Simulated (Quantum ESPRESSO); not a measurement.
VH2:

```
CELL_PARAMETERS angstrom
0.00000 2.13550 2.13550
2.13550 0.00000 2.13550
2.13550 2.13550 0.00000
ATOMIC_POSITIONS crystal
V 0.00000 0.00000 0.00000
H 0.75000 0.75000 0.75000
H 0.25000 0.25000 0.25000
```

| Property | Result |
| --- | --- |
| Program | Quantum ESPRESSO 7.5 |
| Task | single point |
| Functional | PBE |
| Potentials or basis | SSSP 1.3 efficiency PBE |
| Cutoff | 816 eV |
| Density cutoff | 6531 eV |
| k mesh | 11 × 11 × 11 |
| Occupations | fermi-dirac, width 0.05 eV |
| Spin | collinear spin, ferromagnetic start |
| Starting moments | [2.0, 0.0, 0.0] μB |

On this cell: pressure -7.1 GPa; largest force zero by symmetry; net moment 0.00 μB per cell; band gap on the k mesh none (metal or under the smearing width).

The same run follows on a disturbed copy (atoms moved at random, drawn with an rms of 0.05 Å):

```
V H
1.0
     0.00000    2.13550    2.13550
     2.13550    0.00000    2.13550
     2.13550    2.13550    0.00000
V H
1 2
Cartesian
  0.0156 0.0245 -0.0474
  3.1796 3.1977 3.1715
  1.1061 1.0434 1.0586
```

Problem. What does the disturbed cell give?

Solution. The energy (extrapolated to zero smearing) moves by +6.0 meV/atom; pressure -6.8 GPa; largest force 0.447 eV/Å; net moment 0.00 μB per cell; band gap on the k mesh none (metal or under the smearing width).

Forces in eV/Å, atoms in the order of the input:
```
V   -0.043 -0.356  0.267
H    0.234  0.116 -0.063
H   -0.191  0.240 -0.204
```

Stress tensor (GPa, compression positive):
```
-6.75 -0.67  0.59
-0.67 -6.83 -2.07
 0.59 -2.07 -6.76
```

Of two timed runs behind this (PBE single point; inputs of 3 atoms), the shorter took 58 s of wall time and the longer 9.6 min, on one thread of Arm Neoverse V1. Launch command of the longer: `OMP_NUM_THREADS=1 pw.x -in pw.in > pw.out`. The hosts were shared, so the times are rough.
